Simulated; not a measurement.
# Hf3N2: the cost of one run

Method: DFT PBEsol, scalar-relativistic, plane waves, PAW.

### Step 1. The structure to begin with

The structure is trigonal, space group R-3m (No. 166). Conventional cell: a = 3.199 Å, b = 3.199 Å, c = 23.265 Å, α = 90.00°, β = 90.00°, γ = 120.00°. Hf (site symmetry 3m) has 3 N at 2.29 Å in its first shell of neighbours. Hf (site symmetry -3m) is surrounded by 6 N at 2.24 Å. N (site symmetry 3m) is surrounded by 6 Hf at 2.24 to 2.29 Å.

Coordinates:

```cif
data_structure
_symmetry_space_group_name_H-M 'P 1'
_symmetry_Int_Tables_number 1
_cell_length_a 7.9717
_cell_length_b 7.9717
_cell_length_c 7.9717
_cell_angle_alpha 23.148
_cell_angle_beta 23.148
_cell_angle_gamma 23.148
_cell_volume 68.72
loop_
_atom_site_label
_atom_site_type_symbol
_atom_site_fract_x
_atom_site_fract_y
_atom_site_fract_z
_atom_site_occupancy
Hf1 Hf 0.77942 0.77942 0.77942 1
Hf2 Hf 0.22058 0.22058 0.22058 1
Hf3 Hf 0.00000 0.00000 0.00000 1
N1 N 0.61192 0.61192 0.61192 1
N2 N 0.38808 0.38808 0.38808 1
```

The structure comes from the Materials Project (structure only).

(A quick probe on a coarse mesh, which set the mesh and smearing, is not shown.)

### Step 3. Full relaxation

File input.yaml:

```yaml
crystal:
  lattice:
    - [1.5994260774, 0.9234290764, 7.7548432223]
    - [-1.5994260774, 0.9234290764, 7.7548432223]
    - [0.0, -1.8468581527, 7.7548432223]
  atoms:
    - { symbol: Hf, position: [0.77941866, 0.77941866, 0.77941866] }
    - { symbol: Hf, position: [0.22058134, 0.22058134, 0.22058134] }
    - { symbol: Hf, position: [0.0, 0.0, 0.0] }
    - { symbol: "N", position: [0.61191553, 0.61191553, 0.61191553] }
    - { symbol: "N", position: [0.38808447, 0.38808447, 0.38808447] }
basis:
  ecutwfc: 520.0
kpoints:
  mp_grid: { grid: [15, 15, 15] }
hamiltonian:
  xc: pbesol
  pseudopotentials: { kind: paw, paw: { folder: soft_1 } }
scf:
  occupations: { method: gaussian, width: 0.1 }
output:
  forces: true
  stress: true
  eigenvalues: true
  write_density: true
  write_potential: true
  elf: true
  volumetric_format: npy
relax:
  adjacent_minimum: "off"
  f_tol: 0.005
  max_steps: 80
  cell: { stress_tol: 0.05 }
```

On the command line:

```console
> dft run input.yaml --threads 2 --pin off --max-ram 4096MiB --backend cpu --events-out ev --progress --plain --runs-dir out
```

**Question.** How long does this run take on 2 threads of Arm Neoverse N1, shared host, and how much memory does it need?

About 15 min, with a peak of 1.3 GiB.
